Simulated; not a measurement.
Runs of the program on LaNiC2. Symmetry: Amm2, No. 38, orthorhombic system. Conventional cell: a = 3.997 Å, b = 4.539 Å, c = 6.119 Å, α = 90.00°, β = 90.00°, γ = 90.00°. La (site symmetry mm2) is surrounded by 8 C at 2.80 to 2.83 Å and 6 Ni at 3.10 to 3.11 Å. Around Ni (site symmetry mm2) lie 4 C at 1.97 to 2.02 Å. C (site symmetry m) has 1 C at 1.36 Å as nearest neighbours. The cell is a database's computed one.

```tsv
task	level	spin	cell	k mesh	cutoff (eV)	points for each segment of the path	gap on the mesh (eV)	pressure (GPa)	moment (μB)	relaxed volume (Å³/atom)	largest force (eV/Å)
phonons	PBEsol	collinear, ferromagnetic start	as given	5 × 5 × 5	420	-	none	-	0.00	-	-
relaxation of cell and atoms	revPBE	collinear, ferromagnetic start	relaxed	7 × 7 × 7	420	-	-	0.0	0.00	14.24	-
band structure	r2SCAN	non-collinear, ferromagnetic start, SOC	as given	5 × 5 × 5	500	14	none	(a)	0.00	-	0.14
band structure	BLYP	collinear, ferromagnetic start	as given	7 × 7 × 7	420	14	none	7.8	0.00	-	0.26
relaxation of cell and atoms	BLYP	collinear, ferromagnetic start	relaxed	7 × 7 × 7	420	-	none	0.0	0.00	(b)	-
```

Alike in all rows: potentials or basis built-in PAW; smearing fermi-dirac 0.05 eV.

Q: Estimate the missing entries.

A: (a) 0.3; (b) 14.74.

Caveats: the PAW data sets come from PBE, with cores solved anew for the run's functional, which leaves a small shift of forces and pressure; the starting moments weren't kept (some runs); the plane-wave basis is chosen anew once the cell has moved, so the energies of steps on either side of that aren't comparable (some runs); the magnetic or orbital state may not be the lowest (some runs); spin-orbit coupling is left out, which moves the levels of the heavy elements (some runs).

A k mesh can miss the band edges, and rows without SOC leave out spin-orbit coupling on La.

A gap of «none» marks a metal or a gap under the smearing width.

Runs at the PBE level aren't shown here.

Wall times: BLYP band structure (4 atoms), 30 s; PBEsol phonon run, 43 s; BLYP cell relaxation (4 atoms), 68 s; r2SCAN band structure with spin-orbit coupling (4 atoms), 88 s; revPBE cell relaxation (4 atoms), 95 s. They ran on 2 threads of Intel Xeon 6975P-C (Granite Rapids) or Intel Xeon Platinum 8175M (Skylake/Cascade Lake). Launch command: `dft run input.yaml --threads 2 --pin off --max-ram 5632MiB --backend cpu --events-out ev --progress --plain --runs-dir out`. This isn't a like-for-like benchmark. The hosts were shared, and the program was a development build.
